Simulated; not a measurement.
# Tl2S — 33S NMR of the central transition

Cell: an entry of the Crystallography Open Database (COD), ions relaxed with PBE at fixed cell.

```cif
data_Tl2S
_symmetry_space_group_name_H-M 'R3:H'
_symmetry_Int_Tables_number 146
_cell_length_a 12.1500
_cell_length_b 12.1500
_cell_length_c 18.1900
_cell_angle_alpha 90.000
_cell_angle_beta 90.000
_cell_angle_gamma 120.000
loop_
_atom_site_label
_atom_site_type_symbol
_atom_site_symmetry_multiplicity
_atom_site_Wyckoff_symbol
_atom_site_fract_x
_atom_site_fract_y
_atom_site_fract_z
Tl1 Tl 9 b 0.4585 0.8674 0.5897
Tl4 Tl 9 b 0.8027 0.5756 0.5695
Tl7 Tl 9 b 0.1412 0.2404 0.5661
Tl10 Tl 9 b 0.5766 0.7737 0.7727
Tl13 Tl 9 b 0.2044 0.0806 0.4175
Tl16 Tl 9 b 0.2014 0.0769 0.7517
S19 S 3 a 0.0000 0.0000 0.0375
S20 S 3 a 0.0000 0.0000 0.3060
S21 S 3 a 0.0000 0.0000 0.6382
S22 S 9 b 0.6685 0.9928 0.3597
S25 S 9 b 0.3329 0.9914 0.6478
```

One atom of each set is listed; the run and its k-mesh use a cell of 27 atoms with edges of 9.27, 9.27, 9.27 Å.

All values are calculated (DFT, PBE, plane waves and PAW, scalar-relativistic, 420 eV cutoff, Γ-centred 3×3×3 k-points, Fermi–Dirac smearing 0.02 eV), not measured.

33S has I = 3/2 and Q = -69.40 mb (Pyykkö 2018); at 14.1 T its Larmor frequency is ν₀ = 46.1 MHz. Only the quadrupole interaction is simulated: positions count from each site's isotropic chemical shift, and shift anisotropy, dipolar and J coupling are left out, though they dominate static lines narrower than about 10 kHz.

(1) Give C_Q, η, the quadrupolar product P_Q = |C_Q|(1 + η²/3)^½, the second-order isotropic shift and the breadth of the pattern (static powder) for each S site.

Answers

(1) 

| site | first shell | C_Q (MHz) | η | P_Q (MHz) | δ_QIS (ppm) | breadth (kHz) |
| --- | --- | --- | --- | --- | --- | --- |
| S19 | 6 Tl at 2.85–2.98 Å | 2.24 | 0.00 | 2.24 | -59.0 | 14.2 |
| S20 | 6 Tl at 2.85–2.97 Å | 2.31 | 0.00 | 2.31 | -62.9 | 15.1 |
| S21 | 6 Tl at 2.86–2.97 Å | 1.47 | 0.00 | 1.47 | -25.4 | 6.11 |
| S22 | 6 Tl at 2.83–3.08 Å | 3.10 | 0.41 | 3.19 | -119 | 37.2 |
| S25 | 6 Tl at 2.83–3.02 Å | 2.46 | 0.27 | 2.49 | -72.7 | 21.1 |

δ_QIS = −(ν_Q²/30ν₀²)[I(I+1) − 3/4](1 + η²/3) × 10⁶ ppm with ν_Q = 3|C_Q|/[2I(2I−1)]; it falls as 1/B₀² in ppm, and the breadth as 1/B₀ in kHz.

An axis of threefold or higher order runs through S19, S20 and S21, so V_zz lies along it and η is zero.

Without spin–orbit coupling the gradients at and beside Tl can be off by some per cent, at some sites by more. With a gap of 1.0 eV on this mesh, small gradients can still move by 0.1 × 10²¹ V/m² or more as the k-mesh gets denser.

Time and hardware: the run behind this (27 atoms in its input) took 4.5 min of wall time on one thread of Intel Xeon Platinum 8259CL (Skylake/Cascade Lake). Launch command: `dft run input.yaml --threads 1 --pin off --max-ram 3072MiB --backend cpu --events-out ev --progress --plain --runs-dir out`. The host was shared with other jobs. The program was a development build.
